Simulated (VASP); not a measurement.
Runs of VASP 6.6.1 on TaSe2. Symmetry: P-3m1, No. 164, trigonal system. Conventional cell: a = 3.510 Å, b = 3.510 Å, c = 6.600 Å, α = 90.00°, β = 90.00°, γ = 120.00°. Around Ta (site symmetry -3m) lie 6 Se at 2.60 Å. Se (site symmetry 3m) is surrounded by 3 Ta at 2.60 Å. The cell is a database's computed one.

```csv
level,gap on the mesh (eV),pressure (GPa),relaxed volume (Å³/atom),largest force (eV/Å)
RPBE+D3,none,0.0,(a),0.01
revPBE+D3,none,0.0,21.98,-
PBEsol+D4,none,-0.1,20.51,0.02
RPBE+D4,none,0.0,20.83,0.02
revPBE+D4,none,0.0,(b),-
```

Alike in all rows: task relaxation of cell and atoms; potentials or basis VASP PAW PBE potentials, release 64 (Ta_pv, Se); no spin polarisation; cell relaxed; k mesh 9 × 9 × 4; cutoff (eV) 600; smearing fermi-dirac 0.05 eV.

Estimate the missing entries.

(a) 22.37; (b) 21.09.

Caveats: the PAW data sets were made with another functional, which shifts forces and pressure a little.

A k mesh can miss the band edges, and the runs leave out spin-orbit coupling on Se, Ta.

A gap of «none» marks a metal or a gap under the smearing width.

Runs at the PBE level aren't shown here.

Wall times with 3 atoms in the input: RPBE+D4 cell relaxation, 2.9 min; RPBE+D3 cell relaxation, 3.1 min; revPBE+D3 cell relaxation, 3.2 min; revPBE+D4 cell relaxation, 4.6 min; PBEsol+D4 cell relaxation, 6.8 min. They ran on one MPI rank of AMD EPYC 9R45 (Zen 5). This isn't a like-for-like benchmark. The hosts were shared with other jobs.
